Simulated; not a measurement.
**LaRu3Si2 (P6/mmm, relaxed from a LaSi2Ru3-type start): how the settings move a single-point run**

How sensitive is a single-point run of LaRu3Si2 (P6/mmm, relaxed from a LaSi2Ru3-type start) to its settings? A reference run comes first, then five runs with altered input.

Method: reference: DFT r2SCAN, scalar-relativistic, plane waves, PAW.

### 1 Starting point

It takes space group P6/mmm (No. 191, hexagonal). Conventional cell: a = 5.945 Å, b = 5.945 Å, c = 3.270 Å, α = 90.00°, β = 90.00°, γ = 120.00°. La (site symmetry 6/mmm) is surrounded by 2 La at 3.27 Å and 12 Ru at 3.39 Å and 6 Si at 3.43 Å. Around Si (site symmetry -6m2) lie 6 Ru at 2.37 Å and 3 La at 3.43 Å. Around Ru (site symmetry mmm) lie 4 Si at 2.37 Å.

As a file:

```
CELL_PARAMETERS angstrom
5.94519 0.00000 0.00000
-2.97260 5.14869 0.00000
0.00000 0.00000 6.53946
ATOMIC_POSITIONS crystal
La 0.00000 0.00000 0.00000
La 0.00000 0.00000 0.50000
Si 0.33333 0.66667 0.00000
Si 0.66667 0.33333 0.50000
Si 0.66667 0.33333 0.00000
Si 0.33333 0.66667 0.50000
Ru 0.50000 0.00000 0.25000
Ru 0.50000 0.50000 0.75000
Ru 0.00000 0.50000 0.25000
Ru 0.50000 0.00000 0.75000
Ru 0.50000 0.50000 0.25000
Ru 0.00000 0.50000 0.75000
```

### 2 Reference

File input.yaml:

```yaml
crystal:
  lattice:
    - [5.9451939728, 1.0e-10, 0.0]
    - [-2.9725969865, 5.1486890108, 0.0]
    - [0.0, 0.0, 6.5394593829]
  atoms:
    - { symbol: La, position: [0.0, 0.0, 0.0] }
    - { symbol: La, position: [0.0, 0.0, 0.5] }
    - { symbol: Si, position: [0.3333333333, 0.6666666667, 0.0] }
    - { symbol: Si, position: [0.6666666667, 0.3333333333, 0.5] }
    - { symbol: Si, position: [0.6666666667, 0.3333333333, 0.0] }
    - { symbol: Si, position: [0.3333333333, 0.6666666667, 0.5] }
    - { symbol: Ru, position: [0.5, 1.0, 0.25] }
    - { symbol: Ru, position: [0.5, 0.5, 0.75] }
    - { symbol: Ru, position: [0.0, 0.5, 0.25] }
    - { symbol: Ru, position: [0.5, 0.0, 0.75] }
    - { symbol: Ru, position: [0.5, 0.5, 0.25] }
    - { symbol: Ru, position: [1.0, 0.5, 0.75] }
basis:
  ecutwfc: 500
  ecutrho_ratio: 4
kpoints:
  mp_grid: { grid: [6, 6, 4] }
  band_path:
    path:
      - [[0.0, 0.0, 0.0], [0.5, 0.0, 0.0], [0.33333333, 0.33333333, 0.0], [0.0, 0.0, 0.0], [0.0, 0.0, 1.0], [0.5, 0.0, 1.0], [0.33333333, 0.33333333, 1.0], [0.0, 0.0, 1.0]]
      - [[0.5, 0.0, 1.0], [0.5, 0.0, 0.0]]
      - [[0.33333333, 0.33333333, 1.0], [0.33333333, 0.33333333, 0.0]]
    npoints: 10
hamiltonian:
  xc: r2scan
scf:
  occupations: { method: gaussian, width: 0.05 }
  n_extra_bands: 47
output:
  forces: true
  stress: true
  eigenvalues: true
  populations: true
  hubbard: { sites: [{ species: La, l: f }] }
  dos: { projected: true, de: 0.02, nscf_kmesh: { grid: [9, 9, 6] } }
  bader: false
  write_density: true
  write_potential: true
  elf: true
  volumetric_format: npy
```

Command:

```bash
> dft run input.yaml --threads 4 --pin off --max-ram 8192MiB --backend cpu --events-out ev --progress --plain --runs-dir out
```

From the output:

```text
[...]
Basis set: ecut = 500 eV, 5051 PW (Γ), exchange–correlation on 180×180×192 points (64 copies of the dense FFT grid, shifted against one another)
[...]
k-points: 21 of 144
[...]
SCF iter   1: F=—  HF=-50437.958981 eV  |F-HF|=—  |Δ(HF+E_count)|=         —  Δρ=1.14e-2  dr2=3.42e-1  dr2_τ=1.72e-1  ethr=1.77e-3  ⟨swp⟩=5.3  Hψ=9051  notcnv=0  defer=265
preconditioner: auto → Kerker (q_TF=auto, 2.552 Å⁻¹)  [metal: Δε(μ)=0.043 eV  Ē_g=10.440 eV  σ=0.050 eV  W_gap=0.44  n_scr=58 (ndim 8)  ℏωp=23.8 eV  f_vac=0.000  D(μ)=6.14/eV (n_scr^D=52)]
SCF iter   2: F=—  HF=-50438.132270 eV  |F-HF|=—  |Δ(HF+E_count)|=   1.73e-1  Δρ=6.75e-3  dr2=1.18e-1  dr2_τ=3.24e-3  ethr=2.55e-4  ⟨swp⟩=2.0  Hψ=2907  notcnv=0  defer=843
[...]
SCF iter   8: F=—  HF=-50438.118548 eV  |F-HF|=—  |Δ(HF+E_count)|=   8.54e-7  Δρ=1.38e-5  dr2=9.84e-7  dr2_τ=1.17e-8  ethr=7.57e-9  ⟨swp⟩=2.0  Hψ=1934  notcnv=0  defer=843
SCF iter   9: F=-50438.118548 eV  HF=-50438.118548 eV  |F-HF|=4.20e-8  |Δ(HF+E_count)|=   1.03e-7  Δρ=3.01e-6  dr2=5.33e-8  dr2_τ=5.69e-10  ethr=7.46e-11  ⟨swp⟩=12.1  Hψ=19007  notcnv=0
[...]
SCF converged after 9 iterations
Free energy (F): -50438.118548 eV
[...]
E sigma→0 (E₀):  -50438.112936 eV
[...]
Fermi energy:    16.233793 eV
[...]
  P = ⅓ Tr σ = 0.0000 GPa (0.000 kbar)
[...]
```

It took 44 s on 4 threads of Intel Xeon 6975P-C (Granite Rapids), shared host; peak memory 2.2 GiB.

### 3 Changed: preconditioner none

File input.yaml:

```yaml
crystal:
  lattice:
    - [5.945193972788, 1.077348124731e-10, 0.0]
    - [-2.972596986487, 5.148689010807, 0.0]
    - [0.0, 0.0, 6.5394593829]
  atoms:
    - { symbol: La, position: [0.0, 0.0, 0.0] }
    - { symbol: La, position: [0.0, 0.0, 0.5] }
    - { symbol: Si, position: [0.3333333333333, 0.6666666666667, 0.0] }
    - { symbol: Si, position: [0.6666666666667, 0.3333333333333, 0.5] }
    - { symbol: Si, position: [0.6666666666667, 0.3333333333333, 0.0] }
    - { symbol: Si, position: [0.3333333333333, 0.6666666666667, 0.5] }
    - { symbol: Ru, position: [0.5, 1.0, 0.25] }
    - { symbol: Ru, position: [0.5, 0.5, 0.75] }
    - { symbol: Ru, position: [0.0, 0.5, 0.25] }
    - { symbol: Ru, position: [0.5, 0.0, 0.75] }
    - { symbol: Ru, position: [0.5, 0.5, 0.25] }
    - { symbol: Ru, position: [1.0, 0.5, 0.75] }
basis:
  ecutwfc: 500
  ecutrho_ratio: 4
kpoints:
  mp_grid: { grid: [6, 6, 4] }
hamiltonian:
  xc: r2scan
scf:
  occupations: { method: gaussian, width: 0.05 }
  mixing: { preconditioner: none }
output:
  forces: true
  stress: true
```

Command:

```bash
> dft run input.yaml --threads 4 --pin off --max-ram 8192MiB --backend cpu --events-out ev --progress --plain --runs-dir out
```

The log of the run, shortened:

```text
Warning: RAYON_NUM_THREADS=4 ignored (pool sized by the plan → 4); use --threads N
[...]
Pseudopotentials: kind: paw
Pseudopotential: La, paw, valence charge 11, recommended cutoff 500 eV (meta_gga), La.paw
Pseudopotential: Si, paw, valence charge 4, recommended cutoff 500 eV (meta_gga), Si.paw
Pseudopotential: Ru, paw, valence charge 16, recommended cutoff 500 eV (meta_gga), Ru.paw
Functional definition: r2SCAN
[...]
Crystal: 12 atoms, lattice volume = 200.173 Å³
Basis set: ecut = 500 eV, 5051 PW (Γ), exchange–correlation on 180×180×192 points (64 copies of the dense FFT grid, shifted against one another)
Bands: 79, of which v1, the nominal top of the filled ones, is band 67 counted from 1 (66 counted from 0)
Symmetry: 48 space group operations
Space group: P6/mmm (ITA 191), of the structure as read, at distance tolerance 5.8e-5 Å
k-points: 21 of 144
[...]
SCF iter   1: F=—  HF=-50437.958859 eV  |F-HF|=—  |Δ(HF+E_count)|=         —  Δρ=1.14e-2  dr2=3.59e-1  dr2_τ=1.73e-1  ethr=1.77e-3  ⟨swp⟩=6.3  Hψ=6139  notcnv=0  defer=13
[...]
SCF iter   8: F=-50438.118548 eV  HF=-50438.118548 eV  |F-HF|=8.19e-8  |Δ(HF+E_count)|=   2.10e-6  Δρ=9.98e-6  dr2=1.47e-7  dr2_τ=8.77e-9  ethr=1.49e-10  ⟨swp⟩=3.8  Hψ=6806  notcnv=0
[...]
SCF converged after 8 iterations
Free energy (F): -50438.118548 eV
[...]
E sigma→0 (E₀):  -50438.112938 eV
Entropy (-TS):   -0.011220 eV (-0.935 meV/atom)
Fermi energy:    16.233753 eV
[...]
--- Forces (eV/Å), atoms counted from 1 ---
  atom   1  La     0.00000000    -0.00000000     0.00000000
  atom   2  La    -0.00000000    -0.00000000     0.00000000
  atom   3  Si     0.00000000     0.00000000    -0.00000000
  atom   4  Si     0.00000000    -0.00000000    -0.00000000
  atom   5  Si     0.00000000    -0.00000000    -0.00000000
  atom   6  Si    -0.00000000     0.00000000    -0.00000000
  atom   7  Ru     0.00000000     0.00000000     0.00000000
  atom   8  Ru     0.00000000     0.00000000     0.00000000
[...]
--- Stress (GPa, compression-positive) ---
       -0.030744       0.000000       0.000000
        0.000000      -0.030744       0.000000
        0.000000       0.000000       0.063331
  P = ⅓ Tr σ = 0.0006 GPa (0.006 kbar)
```

Wall time 9.2 s (4 threads of Intel Xeon 6975P-C (Granite Rapids), shared host); peak memory 1.4 GiB.

The changed mixing doesn't alter the result here (within 0.5 meV/atom).

### 4 Changed: xc revpbe, hubbard.sites [{species: Ru, l: d, u_eff: 1.0}], hubbard.double_counting amf

File input.yaml:

```yaml
crystal:
  lattice:
    - [5.945193972788, 1.077348124731e-10, 0.0]
    - [-2.972596986487, 5.148689010807, 0.0]
    - [0.0, 0.0, 6.5394593829]
  atoms:
    - { symbol: La, position: [0.0, 0.0, 0.0] }
    - { symbol: La, position: [0.0, 0.0, 0.5] }
    - { symbol: Si, position: [0.3333333333333, 0.6666666666667, 0.0] }
    - { symbol: Si, position: [0.6666666666667, 0.3333333333333, 0.5] }
    - { symbol: Si, position: [0.6666666666667, 0.3333333333333, 0.0] }
    - { symbol: Si, position: [0.3333333333333, 0.6666666666667, 0.5] }
    - { symbol: Ru, position: [0.5, 1.0, 0.25] }
    - { symbol: Ru, position: [0.5, 0.5, 0.75] }
    - { symbol: Ru, position: [0.0, 0.5, 0.25] }
    - { symbol: Ru, position: [0.5, 0.0, 0.75] }
    - { symbol: Ru, position: [0.5, 0.5, 0.25] }
    - { symbol: Ru, position: [1.0, 0.5, 0.75] }
basis:
  ecutwfc: 500
  ecutrho_ratio: 4
kpoints:
  mp_grid: { grid: [6, 6, 4] }
hamiltonian:
  xc: revpbe
  hubbard: { sites: [{ species: Ru, l: d, u_eff: 1.0 }], double_counting: amf }
scf:
  occupations: { method: gaussian, width: 0.05 }
output:
  forces: true
  stress: true
  write_density: true
  write_potential: true
  elf: true
  volumetric_format: npy
```

Command:

```bash
> dft run input.yaml --threads 4 --pin off --max-ram 8192MiB --backend cpu --events-out ev --progress --plain --runs-dir out
```

The log of the run, shortened:

```text
Warning: RAYON_NUM_THREADS=4 ignored (pool sized by the plan → 4); use --threads N
La: projections on atomic orbitals take those of the free atom [Kr 4d10] 4f0 5s2 5p6 5d1 6s2, of charge +0.00 (hamiltonian.pseudopotentials.projection_atoms); the dataset's partial waves leave at most 1.9e-5 of an orbital's norm unspanned inside its sphere
Si: projections on atomic orbitals take those of the free atom [Ne] 3s2 3p2, of charge +0.00 (hamiltonian.pseudopotentials.projection_atoms); the dataset's partial waves leave at most 6.1e-8 of an orbital's norm unspanned inside its sphere
Ru: projections on atomic orbitals take those of the free atom [Ar 3d10] 4s2 4p6 4d7 5s1, of charge +0.00 (hamiltonian.pseudopotentials.projection_atoms); the dataset's partial waves leave at most 8.1e-6 of an orbital's norm unspanned inside its sphere
[...]
[... 1 set-up line as earlier in the session ...]
[...]
SCF converged after 13 iterations
Free energy (F): -50376.861957 eV
[...]
E sigma→0 (E₀):  -50376.856039 eV
Entropy (-TS):   -0.011836 eV (-0.986 meV/atom)
Fermi energy:    16.331897 eV
[...]
DFT+U double counting: amf (around mean field; hamiltonian.hubbard.double_counting)
--- Forces (eV/Å), atoms counted from 1 ---
  atom   1  La    -0.00000000    -0.00000000     0.00000000
  atom   2  La    -0.00000000    -0.00000000    -0.00000000
  atom   3  Si     0.00000000     0.00000000    -0.00000000
  atom   4  Si    -0.00000000    -0.00000000     0.00000000
  atom   5  Si    -0.00000000    -0.00000000     0.00000000
  atom   6  Si    -0.00000000     0.00000000    -0.00000000
  atom   7  Ru     0.00000000     0.00000000     0.00000000
  atom   8  Ru     0.00000000     0.00000000     0.00000000
[...]
--- Stress (GPa, compression-positive) ---
        4.470768      -0.000000       0.000000
       -0.000000       4.470768       0.000000
        0.000000       0.000000       6.435808
  P = ⅓ Tr σ = 5.1258 GPa (51.258 kbar)
--- Band table (eV; the first three rows and the last of 21) ---
[...]
Occupation matrices written to <dir>
```

Wall time 17 s (4 threads of Intel Xeon 6975P-C (Granite Rapids), shared host); peak memory 1.3 GiB.

After a change of functional the difference of the totals has no physical meaning; the pressure goes from 0.0 to 5.1 GPa. The Hubbard U changed too.

(Continued in part 2 of 2.)
